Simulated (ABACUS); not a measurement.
Crystal: CoH.

```
Co H
1.0
     0.00000    1.84296    1.84296
     1.84296    0.00000    1.84296
     1.84296    1.84296    0.00000
Co H
1 1
Direct
  0.00000 0.00000 0.00000
  0.50000 0.50000 0.50000
```

The cell comes from a database or a generator and needn't be the stable form of this composition.

| Quantity | Value |
| --- | --- |
| Program | ABACUS 3.10.1 |
| Task | single point |
| Functional | PBE |
| Potentials or basis | PseudoDojo NC SR 0.4.1 PBE standard |
| Cutoff | 1320 eV |
| Density cutoff | 5279 eV |
| Basis | plane waves |
| k mesh | 12 × 12 × 12 |
| Occupations | fermi-dirac, width 0.05 eV |
| Spin | collinear spin, ferromagnetic start |
| Starting moments | [2.0, 0.0] μB |

On this cell: pressure 2.8 GPa; largest force zero by symmetry; net moment 1.18 μB per cell; band gap on the k mesh none (metal or under the smearing width).

The same run follows on a disturbed copy (atoms moved at random, drawn with an rms of 0.05 Å):

```
CELL_PARAMETERS angstrom
0.00000 1.84296 1.84296
1.84296 0.00000 1.84296
1.84296 1.84296 0.00000
ATOMIC_POSITIONS crystal
Co 0.01311 0.99028 0.98478
H 0.50611 0.50795 0.50330
```

What does the disturbed cell give?

The energy (extrapolated to zero smearing) moves by +2.4 meV/atom; pressure 3.1 GPa; largest force 0.133 eV/Å; net moment 1.18 μB per cell; band gap on the k mesh none (metal or under the smearing width).

Forces in eV/Å, atoms in the order of the input:
```
Co   0.123  0.037  0.034
H   -0.123 -0.037 -0.034
```

Stress tensor (GPa, compression positive):
```
 3.56 -0.03 -0.03
-0.03  2.80 -0.01
-0.03 -0.01  2.79
```

Run times: of two timed runs behind this (PBE single point; inputs of 2 atoms), the shorter needed 6.5 s of wall time and the longer 64 s, on 4 MPI ranks of Intel Xeon Platinum 8488C (Sapphire Rapids). Launch command: `OMP_NUM_THREADS=1 mpirun -np 4 abacus > log`. The hosts were shared with other jobs, which can slow a run.
